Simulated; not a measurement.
Band alignment of van der Waals layers

Plane-wave DFT, PBE (D3 dispersion in the geometry where needed), scalar-relativistic PAW potentials, cutoff 420 eV, no spin-orbit coupling; no spin polarisation. Each layer was relaxed alone in vacuum; layers built from a prototype may never have been made or may have a lower form. Levels count down from the vacuum level.

| layer | valence top (eV) | conduction bottom (eV) |
| --- | --- | --- |
| GaSe (P-6m2 as a slab) | 5.83 | 3.78 |
| P (Pmna as a slab) | 4.92 | 4.19 |
| SnS₂ (P-3m1 as a slab) | 6.77 | 5.19 |
| ZrO₂ (P-3m1 as a slab, built from a prototype) | 7.86 | 3.37 |

Task: Line the vacuum levels up. What type is each pair, where do electrons and holes collect, and what gap is left across the pair?

Result:
| pair | type | electrons | holes | highest valence top to lowest conduction bottom (eV) |
| --- | --- | --- | --- | --- |
| GaSe / P | I (straddling) | P | P | 0.73 |
| GaSe / SnS₂ | II (staggered) | SnS₂ | GaSe | 0.64 |
| GaSe / ZrO₂ | I (straddling) | GaSe | GaSe | 2.05 |
| P / SnS₂ | III (broken) | SnS₂ | P | -0.27 |
| P / ZrO₂ | I (straddling) | P | P | 0.73 |
| SnS₂ / ZrO₂ | I (straddling) | SnS₂ | SnS₂ | 1.58 |

Electrons fall to the conduction band that lies deepest under vacuum, holes rise to the shallowest valence band. Type II parts the carriers (detectors, tunnel transistors once the gap left is small), type I gathers them (emitters), and in type III charge moves over until a dipole builds up, so the rule fails there. It holds best for weak coupling; no stack was computed, and quasiparticle corrections widen the gap of a free layer by about 1 eV or more, and by 2 eV or more in ZrO₂. That can turn type III into II.

Spin-orbit coupling, left out, can lift the valence top by a tenth of an eV or more in selenides, tellurides and layers of other heavy elements.

Cost: about 5.6 core-minutes for the runs cited, on Intel Xeon Processor @ 2.70GHz, Intel Xeon 6975P-C (Granite Rapids) (shared hosts).